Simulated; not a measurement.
## Electrostatic potentials at the O nuclei in RbNbWO6

Cell: a Materials Project structure (computed, not necessarily an observed phase), atoms as given.

```xyz
18
Lattice="-3.7061 3.7403 5.2801 3.7061 -3.7403 5.2801 3.7061 3.7403 -5.2801" Properties=species:S:1:pos:R:3 pbc="T T T"
Rb    3.7061    1.8701    3.9489
Rb    0.0000    1.8701    1.3312
Nb    0.0000    0.0000    5.2801
Nb    3.7061    0.0000    0.0000
W     1.8531   -1.8701    2.6401
W     1.8531    1.8701   -2.6401
O     3.7061   -1.8701    3.2627
O     0.0000    1.8701    4.6076
O     5.1171   -0.5049    1.3434
O     2.2951    4.2451    1.3434
O     1.4110    0.5049    6.6236
O     2.2951   -0.5049    1.3434
O     0.0000    5.6104    2.0174
O     3.7061    1.8701    0.6725
O    -1.4110    4.2451    3.9367
O     1.4110   -0.5049    3.9367
O     2.2951    3.2354   -1.3434
O     1.4110    4.2451    3.9367
```

Atom numbers follow the list; atoms alike are taken as one site, whose name carries the number of the first.

Level of theory: DFT, PBE, plane waves and PAW, scalar-relativistic, 420 eV cutoff, Γ-centred 4×4×4 k-points, Fermi–Dirac smearing 0.02 eV.

The potential at a nucleus is that of all electrons and the other nuclei. A higher potential binds the core electrons more strongly, so differences between sites of one element are the initial-state part of core-level shifts.

Question: Rank the O sites by the potential at the nucleus, lowest first, and give each against the lowest.
A. atom 7: 2 W at 1.95 Å, angle 143°; also 1 Rb at 3.35 Å
B. atom 8: 2 Nb at 1.99 Å, angle 140°; also 1 Rb at 3.28 Å
C. atom 9: 1 W at 1.93 Å, 1 Nb at 2.01 Å, angle 142°; also 1 Rb at 3.30 Å

Answer: B (0.00 V), C (0.38 V), A (0.72 V).

At this cell the PBE pressure is -4 GPa, with principal stresses up to 5 GPa in size, so it isn't the equilibrium cell of PBE. The largest force is 0.4 eV/Å, so the atoms aren't at the calculated equilibrium and relaxing them would move these values.

The run behind this (18 atoms in its input) needed 44 s of wall time on one thread of Arm Neoverse V2. Launch command: `dft run input.yaml --threads 1 --pin off --max-ram 2560MiB --backend cpu --events-out ev --progress --plain --runs-dir out`. The host was shared, and the program was a development build.
